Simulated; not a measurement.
# TlBi2: competing structures

Computed with an electronic-structure code, DFT PBE, scalar-relativistic, plane waves, PAW. All cells share a 420 eV cutoff and Γ-centred k meshes spaced at most 0.3 Å⁻¹ (0.19 for metals, 2π included).

All energies are static (0 K, no zero-point motion). Larger cells and other orderings weren't all tried, so the list isn't exhaustive. For metals, differences of a few meV/atom aren't resolved. Spin–orbit coupling is left out. No run is spin-polarised.

```json
{"#": "1", "started from": "database cell", "space group": "P6/mmm (No. 191)", "atoms": "3", "V (Å³/atom)": "32.5", "ΔE (meV/atom)": "0", "gap on mesh (eV)": "0.00"}
{"#": "2", "started from": "tetragonal zirconia type, changed", "space group": "I4/mmm (No. 139)", "atoms": "3", "V (Å³/atom)": "36.1", "ΔE (meV/atom)": "268", "gap on mesh (eV)": "0.00"}
```

The lowest structure: Space group P6/mmm (No. 191), hexagonal, a = 5.756 Å, c = 3.402 Å. Around Tl lie 2 Tl at 3.40 Å and 12 Bi at 3.73 Å; Bi is coordinated by 5 Bi at 3.32–3.40 Å and 6 Tl at 3.73 Å. Its energy against the elements is -0.01 eV/atom. Energies over the elements count from the lowest elemental structures computed at the same level, with no empirical corrections.

Space group P6/mmm (No. 191). a = 5.756 Å, b = 5.756 Å, c = 3.402 Å, α = 90.00°, β = 90.00°, γ = 120.00°
```json
{"atom": "Tl", "site": "1a", "symmetry": "6/mmm", "x": "0.0000", "y": "0.0000", "z": "0.0000"}
{"atom": "Bi", "site": "2d", "symmetry": "-6m2", "x": "0.6667", "y": "0.3333", "z": "0.5000"}
```

The second: Space group I4/mmm (No. 139), tetragonal, a = 5.627 Å, c = 6.833 Å. Around Tl lie 8 Bi at 3.29 Å; Bi has 4 Tl at 3.29 Å, 2 Bi at 3.42 Å and 4 Bi at 3.98 Å.

Time and hardware: 7 of the runs behind this (inputs of 2 to 8 atoms) took 4.9 to 90 s of wall time each (median 27 s), on 1 to 4 threads of Arm Neoverse V1 or Arm Neoverse V2 (where recorded). Launch command of the longest: `dft run input.yaml --threads 1 --pin off --max-ram 2560MiB --backend cpu --events-out ev --progress --plain --runs-dir out`. Some hosts were shared, and the program was a development build.
